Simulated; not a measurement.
Write the native input for the program that does the following.

| Quantity | Value |
| --- | --- |
| Task | band structure |
| Functional | PBEsol |
| Potentials or basis | built-in PAW |
| Cutoff | 420 eV (not typed: the program's choice for these potentials) |
| k mesh | 7 × 7 × 7 |
| Occupations | fermi-dirac, width 0.05 eV |
| Spin | spin-orbit coupling, no magnetisation |
| Path | [["G", "X", "M", "G", "R", "X"], ["M", "R"]] |
| Points for each segment of the path | 14 |

The system is BaRuO3.

```xyz
5
Lattice="4.0637 0.0000 0.0000 0.0000 4.0637 0.0000 0.0000 0.0000 4.0637" Properties=species:S:1:pos:R:3 pbc="T T T"
Ba    0.0000    0.0000    0.0000
Ru    2.0318    2.0318    2.0318
O     0.0000    2.0318    2.0318
O     2.0318    0.0000    2.0318
O     2.0318    2.0318    0.0000
```

The cell is a database's computed one.

The input as run:

input.yaml

```yaml
crystal:
  lattice:
    - [4.063668, 0.0, 0.0]
    - [0.0, 4.063668, 0.0]
    - [0.0, 0.0, 4.063668]
  atoms:
    - { symbol: Ba, position: [0.0, 0.0, 0.0] }
    - { symbol: Ru, position: [0.5, 0.5, 0.5] }
    - { symbol: O, position: [0.0, 0.5, 0.5] }
    - { symbol: O, position: [0.5, 0.0, 0.5] }
    - { symbol: O, position: [0.5, 0.5, 0.0] }
hamiltonian:
  xc: pbesol
  pseudopotentials: { kind: paw_fr }
magnetization:
  noncollinear: true
  spin_orbit: true
kpoints:
  mp_grid: { grid: [7, 7, 7] }
  band_path:
    path:
      - [[0.0, 0.0, 0.0], [0.0, 0.5, 0.0], [0.5, 0.5, 0.0], [0.0, 0.0, 0.0], [0.5, 0.5, 0.5], [0.0, 0.5, 0.0]]
      - [[0.5, 0.5, 0.0], [0.5, 0.5, 0.5]]
    npoints: 14
scf:
  occupations: { method: fermi_dirac, width: 0.05 }
  n_extra_bands: 12
output:
  forces: true
  stress: true
  eigenvalues: true
  fatbands: false
  write_density: true
  write_potential: true
  elf: true
  volumetric_format: npy
```

Potentials or basis: built-in PAW.

Launch:

```console
$ dft run input.yaml --threads 2 --pin off --max-ram 5632MiB --backend cpu --events-out ev --progress --plain --runs-dir out
```

Results of the run:

| Property | Result |
| --- | --- |
| Pressure | -10.8 GPa |
| Band gap on the k mesh | none (metal or under the smearing width) |

Caveat: the pressure holds a Pulay correction of +0.6 GPa for the finite cutoff; the PAW data sets come from PBE, with cores solved anew for the run's functional, which leaves a small shift of forces and pressure.

Wall time 82 s on 2 threads of Intel(R) Xeon(R) Processor @ 2.50GHz (Skylake/Cascade Lake) (shared host), peak memory 0.75 GiB.
